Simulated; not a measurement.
## How much do the gradients of PbSe with iodine replacing Se depend on the method?

Cell: a supercell of PbSe (rock salt type, Fm-3m) built from a COD entry, with the ions relaxed around the defect (PBE).

Space group Fm-3m (No. 225); a = 18.3639 Å.

| site | Wyckoff | site symmetry | x | y | z |
| --- | --- | --- | --- | --- | --- |
| Pb1 | 32f | .3m | 0.3331 | 0.8331 | 0.8331 |
| Pb2 | 24e | 4m.m | 0.5000 | 0.0000 | 0.8222 |
| Pb6 | 48h | m.m2 | 0.8322 | 0.1678 | 0.0000 |
| Pb27 | 4a | m-3m | 0.0000 | 0.5000 | 0.5000 |
| I | 4b | m-3m | 0.5000 | 0.0000 | 0.0000 |
| Se29 | 48i | m.m2 | 0.6661 | 0.1661 | 0.0000 |
| Se32 | 32f | .3m | 0.8336 | 0.1664 | 0.1664 |
| Se42 | 24e | 4m.m | 0.0000 | 0.5000 | 0.3364 |

One atom of each set is listed; the run and its k-mesh use a cell of 54 atoms with edges of 12.99, 12.99, 12.99 Å.

First run. The numbers come from a DFT calculation (PBE, plane waves and PAW, scalar-relativistic, 420 eV cutoff, Γ-centred 2×2×2 k-points, Fermi–Dirac smearing 0.01 eV, cell charge +1).

```csv
site,V_zz (10²¹ V/m²),η
Pb1,0.092,0.00
Pb2,-0.17,0.00
Pb6,-1.60,0.09
I,0.00,–
Se29,2.45,0.22
Se32,-0.52,0.00
Se42,3.20,0.00
```

Second run. The same atoms and settings, except that the functional is r2SCAN and the cutoff is 500 eV.

Task: What does the second run give?

Result: 

```
site   V_zz     η  change of V_zz
 Pb1  0.094  0.00            0.00
 Pb2  -0.46  0.00           -0.29
 Pb6  -1.69  0.08           -0.09
   I   0.00     –            0.00
Se29   2.46  0.18           +0.01
Se32  -0.51  0.00           +0.01
Se42   3.35  0.00           +0.15
```

The largest change of V_zz is on Pb2, from -0.17 to -0.46. In per cent, |V_zz| changes by +6 on Pb, -2 to +5 on Se (all sites that start above 0.5). Other sites without a gradient aren't listed.

The defect repeats with the cell of 54 atoms, so it feels its images: sites between two images don't show the values beside a lone defect, and zeros or small values of η there can come from the images' arrangement. The relaxation keeps the site symmetry m-3m of the start, so the impurity can't leave its site; a start off the site could end lower. A uniform background compensates the cell's charge. Spin–orbit coupling is left out, which by the program's warning shifts gradients at and beside heavy atoms such as Pb by some per cent, and by up to a factor of two.
For the first run: With a gap of 0.3 eV on this mesh, small gradients can still move by 0.1 × 10²¹ V/m² or more as the k-mesh gets denser.
For the second run: With a gap of 0.6 eV on this mesh, small gradients can still move by 0.1 × 10²¹ V/m² or more as the k-mesh gets denser.

Time and hardware: of two timed runs behind this (inputs of 54 atoms), the shorter took 2.7 min of wall time and the longer 6.9 min, on 4 threads of Arm Neoverse N1 or Arm Neoverse V2. Launch command: `dft run input.yaml --threads 4 --pin off --max-ram 10240MiB --backend cpu --events-out ev --progress --plain --runs-dir out`. The hosts were shared, and the program was a development build.
